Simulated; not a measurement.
# Structures of LiCu2P2: which is lowest?

Plane-wave DFT with scalar-relativistic PAW potentials, cutoff 420 eV, Γ-centred meshes chosen by cell and gap, Gaussian smearing with energies taken to zero width. Every cell was relaxed (cell and atoms) in a run of its own, within the symmetry of its start. Functional: PBE.

Relaxed structures (starts from databases or built by putting these elements on another compound's sites):
A. P-3m1, 5 atoms in the computed cell, a = 3.882 Å, c = 5.860 Å; sites (symmetry × multiplicity) Li -3m. × 1, Cu 3m. × 2, P 3m. × 2; start: built
B. I4/mmm, 5 atoms in the computed cell, a = 3.900 Å, c = 9.530 Å; sites (symmetry × multiplicity) Li 4/mmm × 2, Cu -4m2 × 4, P 4mm × 4; start: database

Rank them by energy. Could pressure change the order?

| structure | group | E − E(lowest) (meV/atom) | V (Å³/atom) | gap on mesh (eV) |
| --- | --- | --- | --- | --- |
| B | I4/mmm | 0.0 | 14.49 | 0.00 |
| A | P-3m1 | 166 | 15.30 | 0.00 |

B is lowest, 166 meV/atom under A. The lowest is also the densest of these, so pressure wouldn't bring one of the others in at first order. Other structures may lie lower than all of these, and vibrations aren't counted.

Of two timed runs behind this (PBE cell relaxation; inputs of 5 atoms), the shorter needed 2.9 min of wall time and the longer 3.5 min, on one thread of Intel Xeon Platinum 8259CL (Skylake/Cascade Lake). The hosts were shared, so the times are rough. The program was a development build.
